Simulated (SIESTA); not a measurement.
InGaAs2:

```xyz
4
Lattice="2.1144 1.2208 6.9005 -2.1144 1.2208 6.9005 0.0000 -2.4415 6.9005" Properties=species:S:1:pos:R:3 pbc="T T T"
In    0.0000    0.0000   12.9355
As    0.0000    0.0000   10.2598
As    0.0000    0.0000    0.0983
Ga    0.0000    0.0000    2.5833
```

The cell comes from a database or a generator and needn't be the stable form of this composition.

| Quantity | Value |
| --- | --- |
| Program | SIESTA 5.4.2 |
| Task | single point |
| Functional | PBEsol |
| Potentials or basis | PseudoDojo 0.4 standard (PBEsol files) |
| Basis | DZP (energy shift 0.003 Ry; two zetas on semicore shells) |
| Grid cutoff | 800 Ry |
| Energy shift | 0.003 Ry |
| k mesh | 7 × 7 × 7 |
| Occupations | fermi-dirac, width 0.05 eV |
| Spin | no spin polarisation |

On this cell: pressure -2.6 GPa; largest force 0.034 eV/Å; band gap on the k mesh none (metal or under the smearing width).

The same run follows on a disturbed copy (atoms moved at random, drawn with an rms of 0.05 Å):

```xyz
4
Lattice="2.1144 1.2208 6.9005 -2.1144 1.2208 6.9005 0.0000 -2.4415 6.9005" Properties=species:S:1:pos:R:3 pbc="T T T"
In    0.0097   -0.0176   12.8956
As    0.0048    0.0350   10.2991
As    0.0112   -0.0099    0.0821
Ga   -0.0159   -0.0320    2.5828
```

Q: What changes?

A: The energy (extrapolated to zero smearing) moves by +8.7 meV/atom; pressure -2.4 GPa; largest force 0.704 eV/Å; band gap on the k mesh none (metal or under the smearing width).

Forces in eV/Å, atoms in the order of the input:
```
In   0.017  0.066  0.505
As  -0.139 -0.385 -0.574
As  -0.027 -0.054  0.063
Ga   0.148  0.372  0.006
```

Stress tensor (GPa, compression positive):
```
-2.59  0.12 -0.09
 0.12 -3.19 -0.28
-0.09 -0.28 -1.55
```

Caveats: the basis of atomic orbitals isn't converged, which shifts pressures, moduli and gaps.

One of the runs behind this, the PBEsol single point (4 atoms in its input), needed 7.6 min of wall time on one thread of Intel Xeon 6975P-C (Granite Rapids). The command was `siesta InGaAs2.fdf > InGaAs2.out 2>&1`. The host was shared with other jobs, which can slow a run.
